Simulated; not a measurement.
# InSe (R3m): settings compared

The runs below take InSe through relaxation of cell and atoms, with PBEsol, RPBE, revPBE, r2SCAN.

Everything below comes from runs of the program. Logs are shortened: lines on timing, memory, paths and dates and some standing lists are left out, and cuts for length are marked.

### Step 1. Starting point

The structure is trigonal, space group R3m (No. 160). Conventional cell: a = 4.000 Å, b = 4.000 Å, c = 25.320 Å, α = 90.00°, β = 90.00°, γ = 120.00°. In (site symmetry 3m) is surrounded by 3 Se at 2.63 Å and 1 In at 2.82 Å. In (site symmetry 3m) has 3 Se at 2.64 Å and 1 In at 2.82 Å as nearest neighbours. Se (site symmetry 3m) is surrounded by 3 In at 2.63 Å. Around Se (site symmetry 3m) lie 3 In at 2.64 Å.

### Step 2. Relaxation of cell and atoms, PBEsol

Input file input.yaml:

```yaml
crystal:
  lattice:
    - [2.0, 1.1547005384, 8.44]
    - [-2.0, 1.1547005384, 8.44]
    - [0.0, -2.3094010768, 8.44]
  atoms:
    - { symbol: In, position: [0.8886, 0.8886, 0.8886] }
    - { symbol: In, position: [0.0, 0.0, 0.0] }
    - { symbol: Se, position: [0.1719, 0.1719, 0.1719] }
    - { symbol: Se, position: [0.3835, 0.3835, 0.3835] }
hamiltonian:
  xc: pbesol
  pseudopotentials: { kind: paw }
kpoints:
  mp_grid: { grid: [8, 8, 8] }
scf:
  occupations: { method: fermi_dirac, width: 0.05 }
output:
  forces: true
  stress: true
  eigenvalues: true
relax:
  f_tol: 0.01
  max_steps: 40
  cell: { stress_tol: 0.05 }
```

Potentials or basis: built-in PAW.

Launch:

```bash
> dft run input.yaml --threads 2 --pin off --max-ram 5632MiB --backend cpu --events-out ev --progress --plain --runs-dir out
```

Output:

```text
Warning: RAYON_NUM_THREADS=2 ignored (pool sized by the plan → 2); use --threads N
basis.fft_grid_basis auto: the FFT boxes are laid along the combinations [[1, 0, -1], [0, 1, -1], [0, 0, 1]] of the cell's own vectors, 4.000, 4.000 and 8.750 Å long. The dense box has 27×27×60 points. Along the cell's own vectors, as sized, it would have 60×60×60, 4.94 times as many. Of the 6 symmetry operations that the crystal satisfies within crystal.symmetry.tolerance (time reversal apart; of a slab, those that keep its plane) the dense box along the cell's own vectors carries 6, and the one as laid loses 4 of those. basis.fft_grid_basis: typed keeps the cell's own vectors: state it where this run's energies or levels are differenced outside the engine with another run's, or held beside a run that keeps those vectors.
Engine: dft, x86_64-unknown-linux-gnu
Pseudopotentials: kind: paw
Pseudopotential: In, paw, valence charge 13, recommended cutoff 420 eV (normal), In.paw
Pseudopotential: Se, paw, valence charge 16, recommended cutoff 420 eV (normal), Se.paw
Functional definition: PBEsol
  exchange = pbesol_x
  correlation = pbesol_c
Crystal: 4 atoms, lattice volume = 116.948 Å³
Basis set: ecut = 420 eV, 2309 PW (Γ), FFT grids on a1−a3, a2−a3, a3, exchange–correlation on 54×54×120 points (8 copies of the dense FFT grid, shifted against one another)
Bands: 35, of which v1, the nominal top of the filled ones, is band 29 counted from 1 (28 counted from 0)
Symmetry: 6 space group operations
Space group: R3m (ITA 160), of the structure as read, at distance tolerance 4.9e-5 Å
k-points: 65 of 512 (time reversal used)
Non-local potential: In, projectors of the file, l = 0: 2, l = 1: 2, l = 2: 2, l = 3: 2
Non-local potential: Se, projectors of the file, l = 0: 2, l = 1: 2, l = 2: 3, l = 3: 1
PAW form: soft (Blöchl's): semilocal exchange-correlation on the pseudo side does not see the compensation charge
PAW frozen core: In, regenerated for the run's functional, and the local potential with it (the file was generated under x = pbe(κ = 0.804, μ = 0.2195149727645171), c = pbe(β = 0.06672455060314922))
PAW frozen core: Se, regenerated for the run's functional, and the local potential with it (the file was generated under x = pbe(κ = 0.804, μ = 0.2195149727645171), c = pbe(β = 0.06672455060314922))
PAW one-centre angular grid: In, 590 points (default); XC on 64 Gauss nodes
PAW one-centre angular grid: Se, 590 points (default); XC on 64 Gauss nodes
Initial density: superposition of atomic densities (neutral atoms: chi_scale 0, normalization atom), corrected by the library's trained network
Initial wavefunctions: pseudopotential atomic-orbital guess
Functional: x = pbesol(κ = 0.804, μ = 0.12345679012345678), c = pbesol(β = 0.046)
SCF iter   1: F=—  HF=-21901.165692 eV  |F-HF|=—  |Δ(HF+E_count)|=         —  Δρ=4.23e-3  dr2=4.74e-2  ethr=1.77e-3  ⟨swp⟩=6.6  Hψ=9587  notcnv=0
preconditioner: auto → Resta (q_TF=auto, 2.427 Å⁻¹)  ε∞=3.3  [insulator: Δε(μ)=0.330 eV  Ē_g=13.869 eV  σ=0.050 eV  W_gap=0.93  n_scr=30 (ndim 8)  ℏωp=21.2 eV  f_vac=0.086  D(μ)=0.01/eV (n_scr^D=0)  ε∞_Penn≈3.3]
SCF iter   2: F=—  HF=-21901.153915 eV  |F-HF|=—  |Δ(HF+E_count)|=   1.18e-2  Δρ=1.53e-3  dr2=2.87e-3  ethr=8.17e-5  ⟨swp⟩=2.1  Hψ=3188  notcnv=0  defer=70
SCF iter   3: F=—  HF=-21901.153527 eV  |F-HF|=—  |Δ(HF+E_count)|=   3.88e-4  Δρ=6.54e-4  dr2=6.10e-4  ethr=4.95e-6  ⟨swp⟩=2.0  Hψ=3233  notcnv=0  defer=70
SCF iter   4: F=—  HF=-21901.153598 eV  |F-HF|=—  |Δ(HF+E_count)|=   7.01e-5  Δρ=1.93e-4  dr2=5.52e-5  ethr=1.05e-6  ⟨swp⟩=2.0  Hψ=2651  notcnv=0  defer=70
SCF iter   5: F=—  HF=-21901.153631 eV  |F-HF|=—  |Δ(HF+E_count)|=   3.31e-5  Δρ=4.10e-5  dr2=2.27e-6  ethr=9.52e-8  ⟨swp⟩=2.0  Hψ=2787  notcnv=0  defer=70
SCF iter   6: F=—  HF=-21901.153634 eV  |F-HF|=—  |Δ(HF+E_count)|=   3.02e-6  Δρ=8.93e-6  dr2=1.24e-7  ethr=3.91e-9  ⟨swp⟩=2.0  Hψ=3249  notcnv=0  defer=70
SCF iter   7: F=-21901.153634 eV  HF=-21901.153634 eV  |F-HF|=5.74e-9  |Δ(HF+E_count)|=   1.60e-7  Δρ=3.04e-6  dr2=1.29e-8  ethr=1.72e-10  ⟨swp⟩=8.8  Hψ=9503  notcnv=0
SCF 1 converged in 7 iterations: F = -21901.153634 eV  dr2 = 1.29e-8
relax step   1: F+E_penalty+E_count = -21901.15363385 eV  Δ(F+E_penalty+E_count) = +0.000e0 eV  max|allowed force component| = 3.001e-1 eV/Å  Δτ_max = 0.0000 Å  P = +0.167 GPa  Ω = 116.948 Å³  (7 SCF iters, dr2 threshold 1.00e-7 eV, accepted)
Crystal: 4 atoms, lattice volume = 117.584 Å³
Initial density: handed on by an earlier stage of this run
Initial wavefunctions: those handed on with the density
iter 1 solved again at ethr=8.44e-5 eV; its pass at ethr=3.10e-3 eV (dr2=4.90e-2 eV) is discarded
SCF iter   1: F=—  HF=-21901.124719 eV  |F-HF|=—  |Δ(HF+E_count)|=         —  Δρ=7.70e-3  dr2=5.08e-2  ethr=8.44e-5  ⟨swp⟩=1.3  Hψ=10231  notcnv=0
preconditioner: auto → Resta (q_TF=auto, 2.425 Å⁻¹)  ε∞=3.3  [insulator: Δε(μ)=0.593 eV  Ē_g=13.933 eV  σ=0.050 eV  W_gap=0.99  n_scr=30 (ndim 8)  ℏωp=21.1 eV  f_vac=0.089  D(μ)=0.00/eV (n_scr^D=0)  ε∞_Penn≈3.3]
SCF iter   2: F=—  HF=-21901.107867 eV  |F-HF|=—  |Δ(HF+E_count)|=   1.69e-2  Δρ=2.96e-3  dr2=5.93e-3  ethr=8.44e-5  ⟨swp⟩=2.1  Hψ=3909  notcnv=0
SCF iter   3: F=—  HF=-21901.106524 eV  |F-HF|=—  |Δ(HF+E_count)|=   1.34e-3  Δρ=6.93e-4  dr2=4.15e-4  ethr=1.02e-5  ⟨swp⟩=2.0  Hψ=4000  notcnv=0
[... 30 lines left out ...]
SCF 4 converged in 6 iterations: F = -21901.159696 eV  dr2 = 1.99e-8
relax step   4: F+E_penalty+E_count = -21901.15969579 eV  Δ(F+E_penalty+E_count) = -1.344e-4 eV  max|allowed force component| = 1.287e-2 eV/Å  Δτ_max = 0.0115 Å  P = -0.010 GPa  Ω = 117.560 Å³  energy of the carried Pulay correction = -1.067e-4 eV  (6 SCF iters, dr2 threshold 1.14e-7 eV, accepted)
Crystal: 4 atoms, lattice volume = 117.330 Å³
iter 1 solved again at ethr=5.13e-7 eV; its pass at ethr=3.10e-3 eV (dr2=2.98e-4 eV) is discarded
SCF iter   1: F=—  HF=-21901.159891 eV  |F-HF|=—  |Δ(HF+E_count)|=         —  Δρ=3.74e-4  dr2=2.96e-4  ethr=5.13e-7  ⟨swp⟩=2.9  Hψ=10008  notcnv=0
preconditioner: auto → Resta (q_TF=auto, 2.426 Å⁻¹)  ε∞=3.3  [insulator: Δε(μ)=0.362 eV  Ē_g=13.895 eV  σ=0.050 eV  W_gap=0.95  n_scr=30 (ndim 8)  ℏωp=21.1 eV  f_vac=0.077  D(μ)=0.01/eV (n_scr^D=0)  ε∞_Penn≈3.3]
SCF iter   2: F=—  HF=-21901.159819 eV  |F-HF|=—  |Δ(HF+E_count)|=   7.25e-5  Δρ=1.52e-4  dr2=2.17e-5  ethr=5.10e-7  ⟨swp⟩=2.0  Hψ=2608  notcnv=0
SCF iter   3: F=—  HF=-21901.159808 eV  |F-HF|=—  |Δ(HF+E_count)|=   1.11e-5  Δρ=5.27e-5  dr2=2.85e-6  ethr=3.73e-8  ⟨swp⟩=3.0  Hψ=4141  notcnv=0
SCF iter   4: F=—  HF=-21901.159809 eV  |F-HF|=—  |Δ(HF+E_count)|=   1.45e-6  Δρ=1.62e-5  dr2=3.47e-7  ethr=4.92e-9  ⟨swp⟩=2.0  Hψ=4160  notcnv=0
SCF iter   5: F=—  HF=-21901.159809 eV  |F-HF|=—  |Δ(HF+E_count)|=   1.26e-7  Δρ=4.25e-6  dr2=2.97e-8  ethr=5.99e-10  ⟨swp⟩=2.0  Hψ=4160  notcnv=0
SCF iter   6: F=-21901.159809 eV  HF=-21901.159809 eV  |F-HF|=4.77e-9  |Δ(HF+E_count)|=   5.74e-9  Δρ=1.45e-6  dr2=4.92e-9  ethr=1.79e-11  ⟨swp⟩=4.0  Hψ=8192  notcnv=0
SCF 5 converged in 6 iterations: F = -21901.159809 eV  dr2 = 4.92e-9
relax step   5: F+E_penalty+E_count = -21901.15980937 eV  Δ(F+E_penalty+E_count) = -1.136e-4 eV  max|allowed force component| = 8.901e-4 eV/Å  Δτ_max = 0.0052 Å  P = -0.005 GPa  Ω = 117.330 Å³  energy of the carried Pulay correction = -6.670e-5 eV  (6 SCF iters, dr2 threshold 1.04e-8 eV, accepted)
Initial wavefunctions: pseudopotential atomic-orbital guess (no wavefunctions were taken with the density)
iter 1 solved again at ethr=2.47e-7 eV; its pass at ethr=3.10e-3 eV (dr2=1.43e-4 eV) is discarded
SCF iter   1: F=—  HF=-21901.159714 eV  |F-HF|=—  |Δ(HF+E_count)|=         —  Δρ=1.02e-4  dr2=2.72e-7  ethr=2.47e-7  ⟨swp⟩=2.9  Hψ=14039  notcnv=0
preconditioner: auto → Resta (q_TF=auto, 2.426 Å⁻¹)  ε∞=3.3  [insulator: Δε(μ)=0.367 eV  Ē_g=13.893 eV  σ=0.050 eV  W_gap=0.95  n_scr=30 (ndim 8)  ℏωp=21.1 eV  f_vac=0.077  D(μ)=0.00/eV (n_scr^D=0)  ε∞_Penn≈3.3]
SCF iter   2: F=—  HF=-21901.159832 eV  |F-HF|=—  |Δ(HF+E_count)|=   1.18e-4  Δρ=5.14e-5  dr2=6.68e-8  ethr=4.69e-10  ⟨swp⟩=2.2  Hψ=3869  notcnv=0
SCF iter   3: F=—  HF=-21901.159872 eV  |F-HF|=—  |Δ(HF+E_count)|=   4.01e-5  Δρ=1.47e-6  dr2=5.06e-10  ethr=1.15e-10  ⟨swp⟩=2.0  Hψ=2829  notcnv=0
SCF iter   4: F=—  HF=-21901.159872 eV  |F-HF|=—  |Δ(HF+E_count)|=   2.59e-8  Δρ=2.03e-7  dr2=5.98e-11  ethr=1.00e-12  ⟨swp⟩=6.4  Hψ=10620  notcnv=0
SCF iter   5: F=-21901.159872 eV  HF=-21901.159872 eV  |F-HF|=4.00e-11  |Δ(HF+E_count)|=  4.73e-11  Δρ=9.32e-8  dr2=1.87e-11  ethr=1.00e-12  ⟨swp⟩=4.0  Hψ=7914  notcnv=0
SCF 6 converged in 5 iterations: F = -21901.159872 eV  dr2 = 1.87e-11
relax step   6: F+E_penalty+E_count = -21901.15987215 eV  Δ(F+E_penalty+E_count) = -6.278e-5 eV  max|allowed force component| = 9.211e-4 eV/Å  Δτ_max = 0.0000 Å  P = -0.005 GPa  Ω = 117.330 Å³  stress off target by 5.35e-3 GPa  SCF on the basis re-selected at this cell (its energy is not comparable with the rows above)  (5 SCF iters)
basis re-selected at this cell: Δ(F+E_penalty+E_count) = -6.278e-5 eV, ΔP = -0.000 GPa vs the last step (what re-selecting the basis moved, of the pressure what is left beyond the Pulay correction that the steps carried, after the strain that the cell walked since its last selection, with what the two solves' SCF thresholds leave and, on support functions, any second-order correction that the steps lacked; it is no measure of the basis error at this ecutwfc). This SCF's stress stands 5.35e-3 GPa from its target on what of the cell is left free (relax.cell.stress_tol is 5.00e-2 GPa) and its largest allowed force component is 9.21e-4 eV/Å (relax.f_tol is 1.00e-2 eV/Å): within both
SCF converged after 5 iterations
Free energy (F): -21901.159872 eV
Harris-Foulkes:  -21901.159872 eV  (|F-HF|=4.00e-11)
Internal energy: -21901.159808 eV  (E = F + TS)
E sigma→0 (E₀):  -21901.159840 eV
Entropy (-TS):   -0.000064 eV (-0.016 meV/atom)
Fermi energy:    7.280203 eV
--- Per-component energies (eV) ---
  E_band       = -923.296308
  E_kinetic    = 723.096500
  E_local      = -7926.115906  (includes V_loc(G=0)·N_el)
  E_nonlocal   = -448.441462
  E_hartree    = 3646.836340
  E_xc         = -632.898456
  E_vxc        = -394.992091  (∫ρ·V_xc dr)
  E_paw        = -11904.096410  (= ΣΔE_a)
  E_vpaw       = -170.514845  (= ΣTr[D̂ρ^β])
  E_aug_tail   = -0.001159  (compensation charges beyond the density's cutoff)
  E_ewald      = -5362.027959
  E_core_change = 2.488706  (= ΣΔE_core)
  E_smearing   = -0.000064  (= −TS)
  E_closure    = -0.000000  (closes the sum)
  Σ components = -21901.159872   (vs F -21901.159872, Δ=0.00e0)
--- Forces (eV/Å), atoms counted from 1 ---
  atom   1  In     0.00000000    -0.00000000    -0.00092096
  atom   2  In     0.00000000    -0.00000000     0.00066919
  atom   3  Se     0.00000000     0.00000000     0.00087161
  atom   4  Se    -0.00000000     0.00000000    -0.00061922
  max |Σ_I F_I| component: 6.18e-7 eV/Å
--- Stress (GPa, compression-positive) ---
       -0.005353       0.000000       0.000000
        0.000000      -0.005353      -0.000000
        0.000000      -0.000000      -0.004429
  P = ⅓ Tr σ = -0.0050 GPa (-0.050 kbar)
--- Band table (eV; the first three rows and the last of 65) ---
  k-point 0: bands = ["-40.4138", "-40.4138", "-40.4127", "-40.4127", "-40.3858", "-40.3858", "-40.3856", "-40.3856", "-40.3755", "-40.3751", "-7.6636", "-7.4642", "-7.4642", "-7.3743", "-7.3743", "-7.3648", "-7.3648", "-7.1813", "-7.1813", "-7.1709", "-6.4398", "-6.0340", "0.7195", "3.6612", "5.5550", "5.8136", "5.8136", "5.8967", "5.8967", "8.7277", "9.1011", "11.4007", "11.4007", "12.3269", "12.5590"]
  k-point 1: bands = ["-40.4138", "-40.4137", "-40.4127", "-40.4127", "-40.3858", "-40.3858", "-40.3856", "-40.3856", "-40.3755", "-40.3751", "-7.6649", "-7.5247", "-7.4621", "-7.4413", "-7.3694", "-7.3631", "-7.3565", "-7.2167", "-7.1826", "-7.1126", "-6.2636", "-5.8883", "0.8312", "3.3876", "4.7979", "5.4247", "5.6165", "5.7313", "5.9737", "9.0866", "9.7839", "10.6896", "11.5496", "11.9061", "12.6380"]
  k-point 2: bands = ["-40.4138", "-40.4136", "-40.4127", "-40.4126", "-40.3858", "-40.3858", "-40.3857", "-40.3856", "-40.3754", "-40.3751", "-7.7008", "-7.5955", "-7.5612", "-7.4602", "-7.3801", "-7.3362", "-7.3328", "-7.2346", "-7.1856", "-7.0603", "-5.8476", "-5.5348", "1.0302", "2.6167", "3.6202", "5.0719", "5.2257", "5.3500", "6.0704", "9.0266", "9.2494", "11.0967", "11.2725", "11.7572", "13.4443"]
  k-point 64: bands = ["-40.4138", "-40.4138", "-40.4127", "-40.4127", "-40.3858", "-40.3858", "-40.3856", "-40.3856", "-40.3755", "-40.3751", "-7.6635", "-7.4644", "-7.4644", "-7.3742", "-7.3742", "-7.3648", "-7.3648", "-7.1812", "-7.1812", "-7.1807", "-6.2853", "-6.1954", "1.0509", "2.7832", "5.7393", "5.7393", "5.9778", "5.9778", "7.0848", "7.4515", "9.1677", "11.3204", "11.3204", "12.6821", "12.6821"]
--- Relaxed structure (5 steps of the walk, 4 accepted, 1 SCFs on fresh bases) ---
  F+E_penalty+E_count = -21901.15987215 eV   max|allowed force component| = 9.211e-4 eV/Å   (the final SCF, on the basis selected at the relaxed cell)
  cell:  # Å, volume = 117.3301 Å³
    - [2.004690707841136, 1.1574087198140222, 8.427987692887207]
    - [-2.004690707841136, 1.1574087198140222, 8.427987692887207]
    - [-1.3587942204647896e-34, -2.3148174396280425, 8.427987692887207]
  atoms:
    - { symbol: In, position: [0.8894208121679862, 0.8894208121679862, 0.8894208121679861] }
    - { symbol: In, position: [-0.000760626371289838, -0.000760626371289838, -0.0007606263712898389] }
    - { symbol: Se, position: [0.17226384566604092, 0.17226384566604092, 0.17226384566604094] }
    - { symbol: Se, position: [0.38307596853726283, 0.38307596853726283, 0.38307596853726283] }
```

Run time: 80 s. Hardware: 2 threads of Intel Xeon Platinum 8259CL at 2.50GHz (Skylake/Cascade Lake), shared host; peak memory 0.58 GiB.

Results:

| Quantity | Value |
| --- | --- |
| Free energy | -21901.1599 eV |
| Relaxed volume | 29.33 Å³/atom |
| Relaxed cell | a = 8.740 Å, b = 8.740 Å, c = 8.740 Å, α = 26.52°, β = 26.52°, γ = 26.52° |
| Space group after relaxing (to 0.05 Å) | R3m (No. 160) |
| Energy gained by relaxing | 1.6 meV/atom |
| Ionic steps | 5 |
| Pressure after relaxing | 0.0 GPa |
| Band gap on the k mesh | 0.37 eV, direct |

The path:
```
step  energy change (eV)  largest force (eV/Å)  volume (Å³)
   1              0.0000                0.3001       116.95
   2             -0.0059                0.0337       117.27
   3             -0.0061                0.0129       117.56
   4             -0.0062                0.0009       117.33
   5             -0.0062                0.0009       117.33
```

Final structure:
```xyz
4
Lattice="2.0047 1.1574 8.4280 -2.0047 1.1574 8.4280 0.0000 -2.3148 8.4280" Properties=species:S:1:pos:R:3 pbc="T T T"
In    0.0000    0.0000   22.4881
In    0.0000    0.0000   -0.0192
Se    0.0000    0.0000    4.3555
Se    0.0000    0.0000    9.6857
```

Caveat: the plane-wave basis is chosen anew once the cell has moved, so the energies of steps on either side of that aren't comparable; spin-orbit coupling is left out, which moves the levels of the heavy elements; the PAW data sets come from PBE, with cores solved anew for the run's functional, which leaves a small shift of forces and pressure. Zero-point motion and thermal expansion aren't in these numbers.

### Step 3. Relaxation of cell and atoms, RPBE

Edit input.yaml of step 2 so:

```diff
@@ -11,3 +11,3 @@
 hamiltonian:
-  xc: pbesol
+  xc: rpbe
   pseudopotentials: { kind: paw }
@@ -21,2 +21,6 @@
   eigenvalues: true
+  write_density: true
+  write_potential: true
+  elf: true
+  volumetric_format: npy
 relax:
```

Potentials or basis: built-in PAW.

Launch:

```bash
> dft run input.yaml --threads 2 --pin off --max-ram 5632MiB --backend cpu --events-out ev --progress --plain --runs-dir out
```

It took 4.5 min on 2 threads of Intel Xeon Platinum 8259CL at 2.50GHz (Skylake/Cascade Lake), shared host; peak memory 0.66 GiB.

The run converged. Its results:

```yaml
Free_energy: -22165.0630 eV
Relaxed_volume: 39.10 Å³/atom
Relaxed_cell: a = 10.753 Å, b = 10.753 Å, c = 10.753 Å, α = 22.25°, β = 22.25°, γ = 22.25°
Space_group_after_relaxing_to_0.05_Å: R3m (No. 160)
Energy_gained_by_relaxing: 65.4 meV/atom
Ionic_steps: 13
Pressure_after_relaxing: 0.0 GPa
Largest_force_after_relaxing: 0.008 eV/Å
Band_gap_on_the_k_mesh: 1.06 eV, indirect (least direct gap 1.08 eV)
```

Forces on the atoms (eV/Å):
```
In   0.000  0.000  0.008
In   0.000  0.000 -0.008
Se   0.000  0.000 -0.007
Se   0.000  0.000  0.007
```

The path:
| step | energy change (eV) | largest force (eV/Å) | volume (Å³) |
| --- | --- | --- | --- |
| 1 | 0.0000 | 0.4013 | 116.95 |
| 2 | -0.1937 | 0.2328 | 134.50 |
| 3 | -0.2195 | 0.1695 | 138.64 |
| 4 | -0.2367 | 0.1007 | 141.04 |
| 5 | -0.2440 | 0.0347 | 145.09 |
| 6 | -0.2451 | 0.0124 | 145.78 |
| 7 | -0.2455 | 0.0037 | 144.97 |
| 8 | -0.2543 | 0.0055 | 144.97 |
| 9 | -0.2574 | 0.0071 | 147.50 |
| 10 | -0.2601 | 0.0157 | 152.26 |
| 11 | -0.2603 | 0.0089 | 155.12 |
| 12 | -0.2602 | 0.0082 | 156.40 |
| 13 | -0.2618 | 0.0082 | 156.40 |

Final structure:
```
In Se
1.0
     2.07530    1.19817   10.48293
    -2.07530    1.19817   10.48293
     0.00000   -2.39635   10.48293
In Se
2 2
Direct
  0.89882 0.89882 0.89882
  0.98984 0.98984 0.98984
  0.19198 0.19198 0.19198
  0.36336 0.36336 0.36336
```

Levels at points of the mesh, in eV from the valence-band top:
```tsv
k point	band 26	band 27	band 28	band 29	band 30	band 31	band 32	band 33
(0.00, 0.00, 0.00)	-0.79	-0.73	-0.73	-0.27	1.31	2.42	4.64	4.64
(0.00, 0.00, -0.50)	-1.71	-1.58	-1.56	-0.98	2.00	2.19	4.15	4.35
(0.00, -0.50, -0.50)	-1.72	-1.62	-1.55	-0.96	1.95	2.24	4.07	4.36
(-0.50, -0.50, -0.50)	-0.79	-0.72	-0.72	-0.02	1.06	2.45	4.64	4.64
```

Caveat: the volume moved by over 15 %; the plane-wave basis is chosen anew once the cell has moved, so the energies of steps on either side of that aren't comparable; spin-orbit coupling is left out, which moves the levels of the heavy elements; the PAW data sets come from PBE, with cores solved anew for the run's functional, which leaves a small shift of forces and pressure. Zero-point motion and thermal expansion aren't in these numbers.

(Part 1 of 2 ends here.)
